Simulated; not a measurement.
NiH2O2:

```
CELL_PARAMETERS angstrom
3.12680 0.00000 0.00000
-1.56340 2.70789 0.00000
0.00000 0.00000 4.60600
ATOMIC_POSITIONS crystal
Ni 0.00000 0.00000 0.00000
O 0.66667 0.33333 0.78470
O 0.33333 0.66667 0.21530
H 0.66667 0.33333 0.54630
H 0.33333 0.66667 0.45370
```

```yaml
Program: an electronic-structure code
Task: single point
Functional: PBE
Potentials_or_basis: built-in PAW
Cutoff: "420 eV (not typed: the program's choice for these potentials)"
k_mesh: 10 × 10 × 6
Occupations: fermi-dirac, width 0.05 eV
Spin: collinear spin, ferromagnetic start
Starting_moments: "[1.0, 0.0, 0.0, 0.0, 0.0] μB"
```

On this cell: pressure -7.2 GPa; largest force 3.841 eV/Å; net moment 2.00 μB per cell; site moments Ni +1.58; O +0.10; H +0.00 μB; band gap on the k mesh 0.95 eV, indirect (least direct gap 1.35 eV).

The same run follows on a disturbed copy (atoms moved at random, drawn with an rms of 0.05 Å):

```xyz
5
Lattice="3.1268 0.0000 0.0000 -1.5634 2.7079 0.0000 0.0000 0.0000 4.6060" Properties=species:S:1:pos:R:3 pbc="T T T"
Ni    0.0152    0.0473    0.0286
O     1.5725    0.9019    3.5765
O     0.0171    1.8325    0.9596
H     1.5271    0.8934    2.5644
H     0.0290    1.7975    2.0506
```

What does the disturbed cell give?

The energy moves by -45.1 meV/atom; pressure -3.5 GPa; largest force 4.012 eV/Å; net moment 2.00 μB per cell; site moments Ni +1.58; O +0.08, +0.10; H +0.00 μB; band gap on the k mesh 1.00 eV, indirect (least direct gap 1.38 eV).

Forces in eV/Å, atoms in the order of the input:
```
Ni  -0.010 -0.328 -0.662
O   -0.094  0.191 -1.521
O    0.048 -0.013  4.012
H    0.159  0.001  1.615
H   -0.103  0.149 -3.444
```

Stress tensor (GPa, compression positive):
```
  4.93  -0.29  -0.87
 -0.29   4.86   0.28
 -0.87   0.28 -20.18
```

Caveats: a cell with one magnetic atom can't hold antiferromagnetic order, which such compounds often take; forces of over 1 eV/Å show positions far from the minimum, so gaps and moduli don't describe the material at rest (some runs).

A k mesh can miss the band edges.

Of two timed runs behind this (PBE single point; inputs of 5 atoms), the shorter took 12 s of wall time and the longer 51 s, on 2 threads of Intel Xeon at 2.7 GHz. Launch command: `dft run input.yaml --threads 2 --pin off --max-ram 5120MiB --backend cpu --events-out ev --progress --plain --runs-dir out`. The hosts were shared with other jobs. The program was a development build.
